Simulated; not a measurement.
# NbN: frozen-core PAW against all-electron methods

```yaml
crystal:
  lattice:
    - [2.96700, 0.04451, 0.04451]
    - [-1.44496, 2.54725, 0.01629]
    - [0.08307, 0.08307, 5.53800]
  atoms:
    - { symbol: Nb, position: [0.33333, 0.66667, 0.25000] }
    - { symbol: Nb, position: [0.66667, 0.33333, 0.75000] }
    - { symbol: N, position: [0.00000, 0.00000, 0.00000] }
    - { symbol: N, position: [0.00000, 0.00000, 0.50000] }
```

Atoms are numbered in the order listed.

The cell comes from COD entry 1539168, which wasn't checked; take it as a given geometry. The listed cell was then made from it by scaling, straining or moving an atom.

Methods: DFT, PBEsol, PAW with the program's default frozen-core files, scalar-relativistic; DFT, PBEsol, all-electron PAW with datasets made for the crystal, scalar-relativistic; DFT, PBEsol, all-electron LAPW, scalar-relativistic.

For PAW: a Γ-centred 14×14×7 k mesh, Fermi–Dirac smearing of 0.05 eV, cutoff 420 eV, no spin polarisation; the PAW files were made with PBE, and the program remakes their frozen cores for this functional. The crystal-made all-electron datasets (AE datasets) take a cutoff of 360 eV at this cell. LAPW targets a basis error of 0.5 meV/atom. The runs share mesh, smearing and spin set-up. Plane-wave (PAW) pressures include the program's estimate of the Pulay term.

Stress and pressure are positive in compression.

The change that made this cell: equal xy, yz and zx engineering shear strains of +3 %.

No spin–orbit coupling: at heavy atoms the gradients can be off by tens of per cent for that reason.

In a metal, gradients converge slowly with the k mesh: the values move by tens of per cent from one mesh to another, at times in sign, so only the comparison on one mesh counts.

| quantity | PAW | AE datasets | LAPW |
| --- | --- | --- | --- |
| pressure (GPa) | -2.78 | -2.78 | -2.78 |
| stress xx (GPa) | -2.38 | -2.36 | -2.36 |
| stress yy (GPa) | -2.24 | -2.21 | -2.21 |
| stress zz (GPa) | -3.72 | -3.76 | -3.77 |
| stress yz (GPa) | -5.74 | -5.73 | -5.73 |
| stress xz (GPa) | -5.75 | -5.74 | -5.74 |
| stress xy (GPa) | -5.77 | -5.77 | -5.77 |
| force on Nb1, x (eV/Å) | 0.045 | 0.045 | 0.045 |
| largest principal field gradient Vzz at Nb1 (10²¹ V/m²) | 6.06 | 6.21 | – |
| largest principal field gradient Vzz at N3 (10²¹ V/m²) | -0.86 | -0.85 | – |

PAW's pressure differs from the LAPW value by about 0.01 GPa or less.

Timing: 3 timed runs behind this (inputs of 4 atoms) took 50 s to 10 min of wall time each, on one thread of Arm Neoverse V1. Launch command: `dft run input.yaml --threads 1 --pin off --max-ram 6144MiB --backend cpu --events-out ev --progress --plain --runs-dir out`. The hosts were shared, so the times are rough. The program was a development build.
